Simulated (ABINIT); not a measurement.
TbO2, 3 atoms in the cell. Symmetry: Fm-3m, No. 225, cubic system. Conventional cell: a = 5.220 Å, b = 5.220 Å, c = 5.220 Å, α = 90.00°, β = 90.00°, γ = 90.00°. Tb (site symmetry m-3m) is surrounded by 8 O at 2.26 Å. O (site symmetry -43m) is surrounded by 4 Tb at 2.26 Å. 

| Item | Value |
| --- | --- |
| Program | ABINIT 10.8.3 (patched build) |
| Task | Hund's J by linear response |
| Functional | PBEsol |
| Potentials or basis | JTH PAW PBE v2.0 |
| Cutoff | 517 eV |
| k mesh | 4 × 4 × 4 |
| Occupations | fermi-dirac, width 0.05 eV |
| Spin | collinear spin, ferromagnetic start |
| Starting moments | [6.0, 0.0, 0.0] μB |
| Hubbard terms | Tb f U = 0 eV |
| Double counting (usepawu) | 1 |
| Occupation projector (dmatpuopt) | 3 |
| Perturbed atom | 1 |
| Perturbed element | Tb |
| Parameter computed | J |
| Potential shifts (eV) | [-0.1, 0.1] |
| Fine-grid cutoff | 1034.03 eV |

Potentials or basis: JTH PAW PBE v2.0.

The run is started by

```sh
$ abinit gs.abi > log 2>&1
$ ln -s gso_WFK runi_DS1_WFK
$ ln -s gso_WFK runi_DS2_WFK
$ abinit run.abi > log 2>&1
$ lruj runo_DS1_LRUJ.nc runo_DS2_LRUJ.nc > lruj.log 2>&1
```

Hardware: 1 thread of Arm Neoverse V1 (shared host).

How long does it take, and how much memory?

Run time: 8.8 min on 1 thread of Arm Neoverse V1, with other jobs on the host, peak memory 0.18 GiB. Counts: scf iterations 85, mpi ranks 1, k points 36, bands 24, plane waves 959.
